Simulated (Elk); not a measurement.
**EuP (Fm-3m): Fourier components of the computed spin density**

```
Eu P
1.0
     0.00000    2.95807    2.95807
     2.95807    0.00000    2.95807
     2.95807    2.95807    0.00000
Eu P
1 1
Direct
  0.00000 0.00000 0.00000
  0.50000 0.50000 0.50000
```

The geometry is a structure from the Materials Project, held fixed and not relaxed.

Settings: LDA, 7×7×7 k mesh, Fermi–Dirac smearing of 0.05 eV. Elk is version 11.2.3 with local patches, all-electron APW+lo. Site moments are integrated in spheres about the atoms. Seed fields start moments on Eu1↑, P2↓.

Site moments (μB): Eu1 6.49, P2 -0.16. Cell moment 6.34 μB.

F_M is the Fourier component of the spin density over the cell (no orbital part, no thermal factor), F_c that of the electron density; indices refer to the reciprocal vectors of the cell shown.

```tsv
h k l	equivalent reflections	sin θ/λ (1/Å)	size of F_M (μB/cell)	size of F_c (e/cell)
0 0 0	1	0.000	6.335	78.00
-1 0 0	8	0.146	5.650	43.40
-1 0 -1	6	0.169	5.147	65.02
1 0 -1	12	0.239	4.285	58.43
-2 -1 -2	24	0.280	3.772	37.47
0 2 0	8	0.293	3.604	54.03
-2 0 -2	6	0.338	3.060	50.88
0 -2 1	24	0.368	2.708	33.15
-2 1 -1	24	0.378	2.614	48.19
-3 -2 -3	24	0.414	2.250	45.98
-3 0 0	8	0.439	2.014	30.20
1 -2 -2	24	0.439	1.998	30.20
-4 -2 -2	12	0.478	1.688	42.46
1 2 -2	48	0.500	1.517	28.03
-3 -3 -4	24	0.507	1.473	40.99
3 0 3	6	0.507	1.452	40.98
-1 -3 -4	24	0.535	1.270	39.64
0 -4 -1	24	0.554	1.168	26.34
```

**Question.** One atom carries nearly all of the moment. What form factor |F_M|/|F_M(000)| does (-2 -1 -2) give?

**Answer.** 0.60 at sin θ/λ = 0.280 1/Å.

Elk makes no search for lower states. Without U a semilocal functional puts the f levels too near the Fermi level, which can change moments and the order of magnetic states; site and cell moments are spin moments. Spin–orbit coupling is left out although heavy atoms are present. With open f shells a run can end in a state that isn't the lowest. The magnetic state is the one that this cell and start allow. It needn't be the compound's measured order, which may need a larger cell or be absent.

The Elk run behind this (2 atoms in its input) needed 22 s of wall time on 2 threads of Arm Neoverse V1. The command was `OMP_NUM_THREADS=2 elk`. The host was shared, so the time is rough.
